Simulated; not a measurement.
LuSi15C16: frames of a relaxation, Lu_Si, charge +0, atoms relaxed at the host's cell

Computed with a plane-wave PAW code (scalar-relativistic, PAW set soft_2): PBE, collinear spin, 420 eV cutoff, k-mesh 2×2×2 shifted by half a step.

Positions in Å and forces in eV/Å; free energies count from the last frame.

```
32
Lattice="-4.380 -4.380 4.380 4.380 -4.380 -4.380 4.380 4.380 4.380" Properties=species:S:1:pos:R:3:forces:R:3 pbc="T T T" step=1 dE=3.944eV
Lu    3.285   -3.285   -1.095    0.000    0.000    0.000
Si    5.475   -1.095   -1.095   -0.071   -0.071   -0.077
Si    1.095   -3.285    1.095    0.071    0.077   -0.071
Si    3.285   -1.095    1.095   -0.077   -0.071   -0.071
Si    5.475    1.095    1.095    0.071   -0.077    0.071
Si    3.285   -3.285    3.285    0.000    0.000    0.000
Si    1.095   -5.475   -1.095    0.071    0.071   -0.077
Si    1.095    1.095    1.095   -0.071    0.077    0.071
Si   -1.095   -3.285    3.285    0.000    0.000    0.000
Si    1.095   -1.095    3.285   -0.071    0.071    0.077
Si    3.285    1.095    3.285    0.000    0.000    0.000
Si    1.095   -1.095   -1.095    0.071   -0.071    0.077
Si   -1.095   -5.475    1.095    0.077   -0.071    0.071
Si   -1.095   -1.095    5.475    0.077    0.071   -0.071
Si    1.095    1.095    5.475   -0.071   -0.077   -0.071
Si   -1.095   -1.095    1.095   -0.077    0.071    0.071
C     2.190   -2.190    0.000   -4.573    4.573    4.573
C     4.380    0.000    0.000   -0.064    0.016   -0.064
C     0.000   -2.190    2.190   -0.064   -0.016    0.064
C     2.190    0.000    2.190    0.016    0.064    0.064
C     4.380    2.190    2.190   -0.016   -0.064    0.064
C     2.190   -2.190    4.380    0.064   -0.064   -0.016
C     0.000   -4.380    0.000   -0.016    0.064   -0.064
C     0.000   -6.570    2.190    4.573    4.573   -4.573
C    -2.190   -2.190    4.380    0.064   -0.016   -0.064
C     0.000    0.000    4.380    4.573   -4.573    4.573
C     2.190    2.190    4.380    0.016   -0.064   -0.064
C     0.000    0.000    0.000   -0.064    0.064   -0.016
C    -2.190   -4.380    2.190    0.064    0.016    0.064
C     2.190   -4.380    2.190    0.064    0.064    0.016
C     4.380   -2.190    2.190   -0.064   -0.064    0.016
C     2.190   -4.380   -2.190   -4.573   -4.573   -4.573
```

```
32
Lattice="-4.380 -4.380 4.380 4.380 -4.380 -4.380 4.380 4.380 4.380" Properties=species:S:1:pos:R:3:forces:R:3 pbc="T T T" step=2 dE=0.426eV
Lu    3.285   -3.285   -1.095    0.000    0.000    0.000
Si    5.506   -1.064   -1.093   -0.369   -0.369   -0.316
Si    1.064   -3.286    1.126    0.369    0.316   -0.369
Si    3.286   -1.064    1.126   -0.316   -0.369   -0.369
Si    5.444    1.096    1.064    0.369   -0.316    0.369
Si    3.285   -3.285    3.285    0.000    0.000    0.000
Si    1.064   -5.506   -1.093    0.369    0.369   -0.316
Si    1.126    1.093    1.064   -0.369    0.316    0.369
Si   -1.095   -3.285    3.285    0.000    0.000    0.000
Si    1.126   -1.126    3.283   -0.369    0.369    0.316
Si    3.285    1.095    3.285    0.000    0.000    0.000
Si    1.064   -1.064   -1.096    0.369   -0.369    0.316
Si   -1.096   -5.444    1.064    0.316   -0.369    0.369
Si   -1.096   -1.126    5.506    0.316    0.369   -0.369
Si    1.126    1.096    5.506   -0.369   -0.316   -0.369
Si   -1.093   -1.126    1.064   -0.316    0.369    0.369
C     2.080   -2.080    0.110   -1.258    1.258    1.258
C     4.366   -0.005   -0.014   -0.063    0.191   -0.063
C    -0.014   -2.185    2.204   -0.063   -0.191    0.063
C     2.185    0.014    2.204    0.191    0.063    0.063
C     4.385    2.176    2.204   -0.191   -0.063    0.063
C     2.204   -2.204    4.385    0.063   -0.063   -0.191
C     0.005   -4.366   -0.014   -0.191    0.063   -0.063
C     0.110   -6.460    2.080    1.258    1.258   -1.258
C    -2.176   -2.185    4.366    0.063   -0.191   -0.063
C     0.110   -0.110    4.489    1.258   -1.258    1.258
C     2.185    2.176    4.366    0.191   -0.063   -0.063
C    -0.014    0.014    0.005   -0.063    0.063   -0.191
C    -2.176   -4.385    2.204    0.063    0.191    0.063
C     2.204   -4.366    2.185    0.063    0.063    0.191
C     4.366   -2.204    2.185   -0.063   -0.063    0.191
C     2.080   -4.489   -2.299   -1.258   -1.258   -1.258
```

```
32
Lattice="-4.380 -4.380 4.380 4.380 -4.380 -4.380 4.380 4.380 4.380" Properties=species:S:1:pos:R:3:forces:R:3 pbc="T T T" step=5 dE=0.000eV
Lu    3.285   -3.285   -1.095    0.000    0.000    0.000
Si    5.503   -1.067   -1.108    0.000    0.000    0.001
Si    1.067   -3.271    1.123    0.000   -0.001    0.000
Si    3.271   -1.067    1.123    0.001    0.000    0.000
Si    5.446    1.081    1.067    0.000    0.001    0.000
Si    3.285   -3.285    3.285    0.000    0.000    0.000
Si    1.067   -5.503   -1.108    0.000    0.000    0.001
Si    1.123    1.108    1.067    0.000   -0.001    0.000
Si   -1.095   -3.285    3.285    0.000    0.000    0.000
Si    1.123   -1.123    3.298    0.000    0.000   -0.001
Si    3.285    1.095    3.285    0.000    0.000    0.000
Si    1.067   -1.067   -1.081    0.000    0.000   -0.001
Si   -1.081   -5.446    1.067   -0.001    0.000    0.000
Si   -1.081   -1.123    5.503   -0.001    0.000    0.000
Si    1.123    1.081    5.503    0.000    0.001    0.000
Si   -1.108   -1.123    1.067    0.001    0.000    0.000
C     2.029   -2.029    0.161    0.000    0.000    0.000
C     4.356   -0.006   -0.023   -0.002    0.000   -0.002
C    -0.023   -2.184    2.213   -0.002    0.000    0.002
C     2.184    0.023    2.213    0.000    0.002    0.002
C     4.385    2.166    2.213    0.000   -0.002    0.002
C     2.213   -2.213    4.385    0.002   -0.002    0.000
C     0.006   -4.356   -0.023    0.000    0.002   -0.002
C     0.161   -6.408    2.029    0.000    0.000    0.000
C    -2.166   -2.184    4.356    0.002    0.000   -0.002
C     0.161   -0.161    4.541    0.000    0.000    0.000
C     2.184    2.166    4.356    0.000   -0.002   -0.002
C    -0.023    0.023    0.006   -0.002    0.002    0.000
C    -2.166   -4.385    2.213    0.002    0.000    0.002
C     2.213   -4.356    2.184    0.002    0.002    0.000
C     4.356   -2.213    2.184   -0.002   -0.002    0.000
C     2.029   -4.541   -2.351    0.000    0.000    0.000
```

Cost: 5 timed runs behind this took 0.74 to 22 s of wall time each (median 1.6 s), on 8 threads of Arm Neoverse V1. Of these: PBE cell relaxation (2 atoms), 1.4 s; PBE single point (32 atoms), 1.6 s; PBE phonon run, 2.9 s; PBE relaxation (32 atoms), 22 s. Launch command: `dft run input.yaml --threads 8 --pin off --max-ram 16384MiB --backend cpu --events-out ev --progress --plain --runs-dir out`. Each time covers all that its run computed. The machines were shared, so the times are rough. The program was a development build.
